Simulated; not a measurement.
Crystal: TlCl.

```xyz
2
Lattice="3.8340 0.0000 0.0000 0.0000 3.8340 0.0000 0.0000 0.0000 3.8340" Properties=species:S:1:pos:R:3 pbc="T T T"
Tl    0.0000    0.0000    0.0000
Cl    1.9170    1.9170    1.9170
```

```yaml
Program: an electronic-structure code
Task: relaxation of cell and atoms
Functional: PBEsol
Potentials_or_basis: built-in PAW
Cutoff: "420 eV (not typed: the program's choice for these potentials)"
k_mesh: 7 × 7 × 7
Occupations: fermi-dirac, width 0.05 eV
Spin: no spin polarisation
```

At the start: volume 28.18 Å³/atom.

Question: Where does the relaxation end?

Answer: It ends after 5 steps and the volume is 26.77 Å³/atom (-5.0 %); space group Pm-3m (No. 221, to 0.05 Å).

The path:
```csv
step,energy change (eV),largest force (eV/Å),volume (Å³)
1,0.0000,0.0000,56.36
2,-0.0110,0.0000,54.57
3,-0.0129,0.0000,53.42
4,-0.0129,0.0000,53.54
5,-0.0125,0.0000,53.54
```

Final structure:
```
CELL_PARAMETERS angstrom
3.76905 0.00000 0.00000
0.00000 3.76905 0.00000
0.00000 0.00000 3.76905
ATOMIC_POSITIONS crystal
Tl 0.00000 0.00000 0.00000
Cl 0.50000 0.50000 0.50000
```

Caveat: the plane-wave basis is chosen anew once the cell has moved, so the energies of steps on either side of that aren't comparable; the PAW data sets come from PBE, with cores solved anew for the run's functional, which leaves a small shift of forces and pressure.

Time and hardware: the PBEsol cell relaxation behind this (2 atoms in its input) took 2.3 s of wall time on 2 threads of Arm Neoverse V2, with a peak memory of 0.31 GiB. Command: `dft run input.yaml --threads 2 --pin off --max-ram 5632MiB --backend cpu --events-out ev --progress --plain --runs-dir out`. The host was shared, so the time is rough. The program was a development build.
